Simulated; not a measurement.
# Bands of LaP

```xyz
2
Lattice="0.0000 3.0125 3.0125 3.0125 0.0000 3.0125 3.0125 3.0125 0.0000" Properties=species:S:1:pos:R:3 pbc="T T T"
La    0.0000    0.0000    0.0000
P     3.0125    3.0125    3.0125
```

Atoms are numbered in the order listed.

The cell is COD entry 1538844, as deposited and not checked against the literature; nothing was relaxed.

Spin–orbit coupling is left out, though it moves levels of the heavy atoms by tenths of an eV or more.

Method: DFT, r2SCAN, all-electron LAPW, scalar-relativistic.

Numerical set-up: a Γ-centred 10×10×10 k mesh, Fermi–Dirac smearing of 0.03 eV, basis error target 1 meV/atom, no spin polarisation.

Points in fractions of the reciprocal vectors of this cell: Γ (0, 0, 0), X (0.5, 0, 0.5), U (0.625, 0.25, 0.625), K (0.375, 0.375, 0.75), L (0.5, 0.5, 0.5), W (0.5, 0.25, 0.75). The path runs Γ–X–U–K–Γ–L–W–X. Energies are in eV from the top of the valence band; (×n) counts levels within 4 meV of each other, which need not be degenerate by symmetry.

Problem. Metal or insulator at this level of theory?

Solution. An insulator or semiconductor: gap 0.05 eV, indirect from Γ to X (0.5, 0, 0.5) (so small a gap may close at points that the mesh and path miss).

Problem. Tabulate bands 18 to 24, counted from the lowest band of the run, along the path.

Solution. 
| k (1/Å) | point | band 18 | band 19 | band 20 | band 21 | band 22 | band 23 | band 24 |
| --- | --- | --- | --- | --- | --- | --- | --- | --- |
| 0.00 | Γ | -9.66 | 0.00 | 0.00 | 0.00 | 1.96 | 1.96 | 1.96 |
| 0.21 |  | -9.48 | -0.89 | -0.14 | -0.14 | 1.64 | 2.34 | 2.34 |
| 0.42 |  | -9.15 | -1.93 | -0.32 | -0.32 | 1.05 | 2.98 | 2.98 |
| 0.63 |  | -9.04 | -2.10 | -0.35 | -0.35 | 0.52 | 3.19 | 3.31 |
| 0.83 |  | -9.19 | -1.48 | -0.27 | -0.27 | 0.17 | 3.31 | 3.36 |
| 1.04 | X | -9.30 | -1.02 | -0.23 | -0.23 | 0.05 | 3.35 | 3.38 |
| 1.12 |  | -9.28 | -1.03 | -0.41 | -0.28 | 0.23 | 3.34 | 3.37 |
| 1.19 |  | -9.23 | -1.04 | -0.71 | -0.42 | 0.51 | 3.33 | 3.36 |
| 1.26 |  | -9.14 | -1.06 | -1.04 | -0.62 | 0.82 | 3.31 | 3.33 |
| 1.34 |  | -9.03 | -1.38 | -1.08 | -0.85 | 1.18 | 3.29 | 3.29 |
| 1.41 | U | -8.90 | -1.70 | -1.11 | -1.07 | 1.57 | 3.23 | 3.25 |
| 1.54 |  | -8.83 | -1.88 | -1.17 | -1.13 | 1.88 | 3.06 | 3.31 |
| 1.67 |  | -8.78 | -2.02 | -1.22 | -1.17 | 2.33 | 2.76 | 3.36 |
| 1.79 |  | -8.78 | -2.02 | -1.22 | -1.17 | 2.33 | 2.76 | 3.36 |
| 1.92 |  | -8.83 | -1.88 | -1.17 | -1.13 | 1.88 | 3.06 | 3.31 |
| 2.05 | K | -8.90 | -1.70 | -1.11 | -1.07 | 1.57 | 3.23 | 3.25 |
| 2.27 |  | -8.58 | -2.46 | -1.59 | -1.12 | 2.73 | 2.94 | 3.09 |
| 2.49 |  | -8.59 | -2.54 | -1.68 | -0.97 | 2.52 | 2.79 | 3.18 |
| 2.71 |  | -8.98 | -1.85 | -1.29 | -0.62 | 2.13 | 2.40 | 3.01 |
| 2.94 |  | -9.45 | -0.72 | -0.53 | -0.20 | 1.95 | 2.08 | 2.35 |
| 3.16 | Γ | -9.66 | 0.00 | 0.00 | 0.00 | 1.96 | 1.96 | 1.96 |
| 3.34 |  | -9.52 | -0.45 | -0.31 | -0.31 | 1.99 | 2.11 | 2.11 |
| 3.52 |  | -9.15 | -1.37 | -0.89 | -0.89 | 2.08 | 2.48 | 2.48 |
| 3.70 |  | -8.68 | -2.27 | -1.41 | -1.41 | 2.33 | 2.88 | 2.88 |
| 3.88 |  | -8.28 | -2.93 | -1.74 | -1.74 | 2.68 | 3.12 | 3.12 |
| 4.06 | L | -8.11 | -3.18 | -1.86 | -1.86 | 2.85 | 3.18 | 3.18 |
| 4.21 |  | -8.20 | -3.05 | -1.80 | -1.77 | 2.82 | 3.13 | 3.18 |
| 4.35 |  | -8.40 | -2.73 | -1.63 | -1.55 | 2.71 | 2.96 | 3.22 |
| 4.50 |  | -8.63 | -2.31 | -1.39 | -1.31 | 2.58 | 2.73 | 3.31 |
| 4.65 |  | -8.81 | -1.97 | -1.17 | -1.14 | 2.51 | 2.55 | 3.38 |
| 4.80 | W | -8.88 | -1.83 | -1.08 | -1.08 | 2.49 | 2.49 | 3.41 |
| 4.90 |  | -8.92 | -1.70 | -1.10 | -1.02 | 1.97 | 2.89 | 3.40 |
| 5.01 |  | -9.03 | -1.35 | -1.08 | -0.91 | 1.40 | 3.14 | 3.38 |
| 5.11 |  | -9.16 | -1.06 | -0.86 | -0.72 | 0.85 | 3.28 | 3.37 |
| 5.21 |  | -9.26 | -1.03 | -0.46 | -0.42 | 0.36 | 3.33 | 3.37 |
| 5.32 | X | -9.30 | -1.02 | -0.23 | -0.23 | 0.05 | 3.35 | 3.38 |

Cost: the run behind this (2 atoms in its input) took 12 s of wall time on one thread of Intel Xeon Platinum 8259CL (Skylake/Cascade Lake), with a peak memory of 0.38 GiB. Launch command: `dft run input.yaml --threads 1 --pin off --max-ram 2048MiB --backend cpu --events-out ev --progress --plain --runs-dir out`. The host was shared, so the time is rough. The program was a development build.
